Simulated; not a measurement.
# Au₂S: strain energy, fitted

Au₂S, Pn-3m, a = 5.278 Å. The structure is a COD entry; whether it is the stable form wasn't checked. The program: r2SCAN, PAW, 500 eV, Γ-centred 6×6×6 mesh on 6 atoms, Gaussian smearing 0.02 eV; no spin polarisation. Series: biaxial strain in the a-b plane, c and atoms relaxed; x is the strain in per cent. y is the free energy over the unstrained cell, V0 = 24.508 Å³/atom.

| x (%) | y (meV/atom) |
| --- | --- |
| -3.0 | ? |
| -2.0 | 1.07 |
| -1.0 | 0.28 |
| 0.0 | 0.00 |
| 1.0 | 0.31 |
| 2.0 | 1.27 |
| 3.0 | 2.97 |

Fit y = c2 x² + c3 x³ to the other rows, turn c2 into a modulus, and predict the missing energy.

Least squares on the rows shown. y = 0.2926 x² + 0.01248 x³. In eV per unit strain² c2 is 2.926; M is the biaxial modulus (E = M V0 ε²): 2.926 × 160.2 / (24.508) = 19.1 GPa. Energies this small carry numerical noise of a few hundredths of a meV. At x = -3.0 the fit asked for gives 2.30 meV/atom. The run gave 2.32 meV/atom, so the fit is 0.02 meV/atom too low, a small miss on the scale of the series.

Spin–orbit coupling is left out, which can shift energies with elements as heavy as these.

Cost: 7 runs of about 19 core-minutes in all, on Intel Xeon Platinum 8375C (Ice Lake) (shared hosts).